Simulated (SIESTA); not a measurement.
**GdNbO4: single point with PBEsol**

Crystal: GdNbO4.

```
CELL_PARAMETERS angstrom
3.58197 -5.56791 0.00000
3.58197 5.56791 0.00000
-3.40979 0.00000 3.85579
ATOMIC_POSITIONS crystal
Gd 0.87112 0.12888 0.25000
Gd 0.12888 0.87112 0.75000
Nb 0.39360 0.60640 0.25000
Nb 0.60640 0.39360 0.75000
O 0.44817 0.86878 0.16153
O 0.13122 0.55183 0.33847
O 0.55183 0.13122 0.83847
O 0.86878 0.44817 0.66153
O 0.22317 0.28670 0.79783
O 0.71330 0.77683 0.70217
O 0.77683 0.71330 0.20217
O 0.28670 0.22317 0.29783
```

The cell is a database's computed one.

```json
{
 "Program": "SIESTA 5.4.2",
 "Task": "single point",
 "Functional": "PBEsol",
 "Potentials or basis": "PseudoDojo 0.4 standard with PseudoDojo 3+ lanthanides (4f in the core) (PBE and PBEsol files)",
 "Basis": "DZP (energy shift 0.003 Ry; two zetas on semicore shells)",
 "Grid cutoff": "800 Ry",
 "Energy shift": "0.003 Ry",
 "k mesh": "6 × 6 × 7",
 "Occupations": "fermi-dirac, width 0.05 eV",
 "Spin": "collinear spin, ferromagnetic start",
 "Starting moments": "[7.0, 7.0, 0.0, 0.0, 0.0, 0.0, 0.0, 0.0, 0.0, 0.0, 0.0, 0.0] μB"
}
```

```json
{
 "Pressure": "-3.9 GPa",
 "Largest force": "0.201 eV/Å",
 "Band gap on the k mesh": "3.33 eV, indirect (least direct gap 3.43 eV)",
 "Net moment": "0.00 μB per cell",
 "Hirshfeld charges": "Gd +0.49; Nb +0.79; O -0.31, -0.33 e",
 "Voronoi charges": "Gd +0.43; Nb +0.88; O -0.32, -0.34 e"
}
```

Forces on the atoms (eV/Å):
```
Gd   0.000 -0.075  0.000
Gd   0.000  0.075  0.000
Nb   0.000 -0.141  0.000
Nb   0.000  0.141  0.000
O    0.117  0.065 -0.040
O   -0.117  0.065  0.040
O   -0.117 -0.065  0.040
O    0.117 -0.065 -0.040
O   -0.043 -0.084 -0.178
O    0.043 -0.084  0.178
O    0.043  0.084  0.178
O   -0.043  0.084 -0.178
```

Stress tensor (GPa, compression positive):
```
-4.21  0.00 -0.12
 0.00 -3.79  0.00
-0.12  0.00 -3.73
```

Levels at points of the mesh, in eV from the valence-band top:
Spin up:
| k point | band 46 | band 47 | band 48 | band 49 | band 50 | band 51 |
| --- | --- | --- | --- | --- | --- | --- |
| (0.00, 0.00, 0.00) | -0.46 | -0.26 | 0.00 | 3.63 | 3.84 | 3.96 |
| (0.50, 0.00, 0.00) | -0.50 | -0.38 | -0.34 | 3.79 | 3.89 | 3.92 |
| (0.00, 0.50, 0.00) | -0.50 | -0.38 | -0.34 | 3.79 | 3.89 | 3.92 |
| (0.50, 0.50, 0.00) | -0.42 | -0.16 | -0.10 | 3.33 | 3.66 | 3.92 |
Spin down:
| k point | band 44 | band 45 | band 46 | band 47 | band 48 | band 49 | band 50 | band 51 | band 52 | band 53 |
| --- | --- | --- | --- | --- | --- | --- | --- | --- | --- | --- |
| (0.00, 0.00, 0.00) | -1.10 | -0.47 | -0.46 | -0.26 | 0.00 | 3.63 | 3.84 | 3.96 | 4.16 | 4.80 |
| (0.50, 0.00, 0.00) | -0.88 | -0.60 | -0.50 | -0.38 | -0.34 | 3.79 | 3.89 | 3.92 | 4.16 | 4.86 |
| (0.00, 0.50, 0.00) | -0.88 | -0.60 | -0.50 | -0.38 | -0.34 | 3.79 | 3.89 | 3.92 | 4.16 | 4.86 |
| (0.50, 0.50, 0.00) | -0.62 | -0.55 | -0.42 | -0.16 | -0.10 | 3.33 | 3.66 | 3.92 | 4.31 | 4.83 |

Wall time 9.1 min on 1 thread of Intel(R) Xeon(R) 6975P-C (Granite Rapids), on a shared host, peak memory 0.96 GiB.

Caveat: Mulliken charges of long-ranged orbitals can have an unphysical sign; the potentials were made for another functional, which shifts forces and pressure; spin-orbit coupling is left out, which moves the levels of the heavy elements; an odd mesh through Γ misses points on the zone boundary, where band edges often lie; the 4f electrons are frozen in the core as for a trivalent ion, so they carry no moment and show no levels; the basis of atomic orbitals isn't converged, which shifts pressures, moduli and gaps.
